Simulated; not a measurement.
A plane-wave DFT run (scalar-relativistic PAW potentials unless the input names others): input and command.

```yaml
crystal:
  lattice:
    - [4.9284175237, 0.0, 0.0]
    - [0.0, 4.9284175237, 0.0]
    - [0.0, 0.0, 5.9853785305]
  atoms:
    - { symbol: Mg, position: [0.5, 0.5, 0.5] }
    - { symbol: Cd, position: [0.0, 0.0, 0.0] }
    - { symbol: Te, position: [0.0, 0.5, 0.2580743177] }
    - { symbol: Te, position: [0.5, 0.0, 0.7419256823] }
basis:
  ecutwfc: 420
kpoints:
  mp_grid: { grid: [6, 6, 4] }
hamiltonian:
  xc: pbe
  hubbard: { sites: [{ species: Mg, l: p, u_eff: 20.0 }] }
scf:
  occupations: { method: gaussian, width: 0.02 }
  max_iter: 75
output:
  forces: true
  eigenvalues: true
  stress: true
```

```bash
dft run input.yaml --threads 1 --pin off --max-ram 2560MiB --backend cpu --events-out ev --progress --plain --runs-dir out
```

Abridged log:
```
Basis set: ecut = 420 eV, 2833 PW (Γ), exchange–correlation on 72×72×90 points (8 copies of the dense FFT grid, shifted against one another)
Bands: 38, of which v1, the nominal top of the filled ones, is band 31 counted from 1 (30 counted from 0)
Symmetry: 8 space group operations
k-points: 30 of 144 (time reversal used)
SCF iter   1: F=—  HF=-24134.121695 eV  |F-HF|=—  |Δ(HF+E_count)|=         —  Δρ=2.81e-2  dr2=1.31e0  ethr=2.11e-3  ⟨swp⟩=1.1  Hψ=6498  notcnv=0
SCF iter   2: F=—  HF=-24134.038137 eV  |F-HF|=—  |Δ(HF+E_count)|=   8.36e-2  Δρ=1.40e-2  dr2=3.92e-1  ethr=2.11e-3  ⟨swp⟩=3.0  Hψ=1800  notcnv=0
SCF iter   3: F=—  HF=-24134.098165 eV  |F-HF|=—  |Δ(HF+E_count)|=   6.00e-2  Δρ=5.03e-3  dr2=3.52e-2  ethr=6.32e-4  ⟨swp⟩=3.1  Hψ=2029  notcnv=0  defer=58
SCF iter   4: F=—  HF=-24134.103394 eV  |F-HF|=—  |Δ(HF+E_count)|=   5.23e-3  Δρ=1.36e-3  dr2=3.00e-3  ethr=5.68e-5  ⟨swp⟩=3.0  Hψ=2240  notcnv=0  defer=58
SCF iter   5: F=—  HF=-24134.109063 eV  |F-HF|=—  |Δ(HF+E_count)|=   5.67e-3  Δρ=3.29e-4  dr2=2.35e-4  ethr=4.85e-6  ⟨swp⟩=2.4  Hψ=1922  notcnv=0  defer=58
SCF iter   6: F=—  HF=-24134.109626 eV  |F-HF|=—  |Δ(HF+E_count)|=   5.63e-4  Δρ=9.35e-5  dr2=1.91e-5  ethr=3.78e-7  ⟨swp⟩=2.9  Hψ=2404  notcnv=0  defer=58
SCF iter   7: F=—  HF=-24134.109703 eV  |F-HF|=—  |Δ(HF+E_count)|=   7.69e-5  Δρ=2.33e-5  dr2=8.20e-7  ethr=3.09e-8  ⟨swp⟩=2.6  Hψ=1603  notcnv=0  defer=58
SCF iter   8: F=—  HF=-24134.109705 eV  |F-HF|=—  |Δ(HF+E_count)|=   2.14e-6  Δρ=7.74e-6  dr2=1.04e-7  ethr=1.61e-10  ⟨swp⟩=13.1  Hψ=6540  notcnv=0
SCF iter   9: F=-24134.109706 eV  HF=-24134.109706 eV  |F-HF|=7.94e-9  |Δ(HF+E_count)|=   2.45e-7  Δρ=2.04e-6  dr2=8.79e-9  ethr=1.61e-10  ⟨swp⟩=6.1  Hψ=4571  notcnv=0
SCF 1 converged in 9 iterations: F = -24134.109706 eV  dr2 = 8.79e-9
SCF converged after 9 iterations
Free energy (F): -24134.109706 eV
Harris-Foulkes:  -24134.109706 eV  (|F-HF|=7.94e-9)
Internal energy: -24134.109706 eV  (E = F + TS)
E sigma→0 (E₀):  -24134.109706 eV
Fermi energy:    6.104146 eV
--- Forces (eV/Å), atoms counted from 1 ---
  atom   1  Mg     0.00000000     0.00000000     0.00000000
  atom   2  Cd     0.00000000     0.00000000     0.00000000
  atom   3  Te     0.00000000     0.00000000    -1.05169066
  atom   4  Te     0.00000000     0.00000000     1.05169066
--- Stress (GPa, compression-positive) ---
        3.204920       0.000000       0.000000
        0.000000       3.204920       0.000000
        0.000000       0.000000       5.111859
  P = ⅓ Tr σ = 3.8406 GPa (38.406 kbar)
Occupation matrices written to <dir>
```

Q: What is wrong with this input?

A: The fault is an enormous or negative U (hamiltonian.hubbard: not typed → {"sites": [{"species": "Mg", "l": "p", "u_eff": 20.0}]}, the first being the value of the sound run). Setting it back cures it. The run converged all the same, with an energy at zero smearing 1.7 eV/atom above the reference's (the Hamiltonian itself differs), pressure 3.84 GPa, largest force 1.052 eV/Å, gap on the mesh 0.88 eV, so convergence alone doesn't show that an input is right. A reference run on usual settings, whose relaxation ended at this geometry, converged, and the end of its own relaxation has pressure -1.25 GPa, largest force 0.001 eV/Å, gap on the mesh 1.00 eV (its cell was held, or driven to that pressure on purpose).

It took 25 s on 1 thread of Arm Neoverse V2, on a shared host, peak memory 0.54 GiB.